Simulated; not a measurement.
Free-standing chains of the atoms of HgS, named by their start (strip: triangular double chain, ladder: square double chain); atoms and period are relaxed, and energies count from relaxed bulk HgS (F-43m, not its usual structure, 26.88 Å³/atom, gap on the mesh 0.00 eV).

The calculation used DFT PBE, scalar-relativistic, plane waves, PAW.

Settings: cutoff 420 eV, Γ-centred mesh 1×1×14 on the computed 2-atom cell, Gaussian smearing of 0.05 eV; collinear spin from starting moments 0.5 0.5 μB.

Start (linear chain):

```
Hg S
1.0
     9.00000    0.00000    0.00000
     0.00000    9.30000    0.00000
     0.00000    0.00000    4.66985
Hg S
1 1
Direct
  0.50000 0.50000 0.00000
  0.50000 0.50000 0.50000
```

Question: Relax it.

Answer: The free energy falls by 0 meV/atom.

```
excess energy (eV per host atom)                      : 0.679
period (Å)                                            : 4.685
gap on the mesh (eV)                                  : 0
highest filled level or Fermi level under vacuum (eV) : 5.72
size of the moment (μB per cell)                      : 0.43
```

Relaxed structure:
```yaml
crystal:
  lattice:
    - [9.00000, 0.00000, 0.00000]
    - [0.00000, 9.30000, 0.00000]
    - [0.00000, 0.00000, 4.68529]
  atoms:
    - { symbol: Hg, position: [0.50000, 0.50000, 0.00000] }
    - { symbol: S, position: [0.50000, 0.50000, 0.50000] }
```

Spin-orbit coupling is left out, which matters for the bands of heavy elements.

Each run keeps its start's symmetry and one magnetic start, so lower states can exist.

The run took 11 s on 2 threads of Intel(R) Xeon(R) 6975P-C (Granite Rapids), with other jobs on the host, peak memory 0.64 GiB.